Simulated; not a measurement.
# TaCo3: relaxed-ion elastic tensor

Computed with DFT PBE, scalar-relativistic, plane waves, PAW. Settings: 420 eV plane-wave cutoff, Γ-centred 12×12×12 mesh, Fermi-Dirac smearing of 0.15 eV. No spin polarisation.

Relaxed structure:
```yaml
crystal:
  lattice:
    - [3.63939, 0.00000, 0.00000]
    - [0.00000, 3.63939, 0.00000]
    - [0.00000, 0.00000, 3.63939]
  atoms:
    - { symbol: Ta, position: [0.00000, 0.00000, 0.00000] }
    - { symbol: Co, position: [0.00000, 0.50000, 0.50000] }
    - { symbol: Co, position: [0.50000, 0.00000, 0.50000] }
    - { symbol: Co, position: [0.50000, 0.50000, 0.00000] }
```

It was relaxed at this level from a cell as deposited in COD. In a metal, frequencies and elastic constants depend on the k mesh and the smearing, soft modes and shear constants most. Spin–orbit coupling is left out, which matters for heavy elements.

Task: Give the relaxed-ion elastic constants (GPa, Voigt order xx yy zz yz xz xy, on the Cartesian axes of the cell above).

Result:
```
360.2 184.4 184.4   0.0   0.0   0.0
184.4 360.2 184.4   0.0   0.0   0.0
184.4 184.4 360.2   0.0   0.0   0.0
  0.0   0.0   0.0 167.0   0.0   0.0
  0.0   0.0   0.0   0.0 167.0   0.0
  0.0   0.0   0.0   0.0   0.0 167.0
```

Task: Is the crystal stable against homogeneous strain?

Result: Yes: the least eigenvalue of the tensor is 167.0 GPa.

Task: And the moduli of a polycrystal (Hill averages)?

Result: B = 243 GPa, G = 129 GPa, E = 329 GPa, ν = 0.27.

Run time: the PBE elastic-constant run behind this (4 atoms in its input) took 2.5 min of wall time on one thread of Arm Neoverse V2, with a peak memory of 0.71 GiB. Command: `dft run input.yaml --threads 1 --pin off --max-ram 2560MiB --backend cpu --events-out ev --progress --plain --runs-dir out`. The host was shared, and the program was a development build.
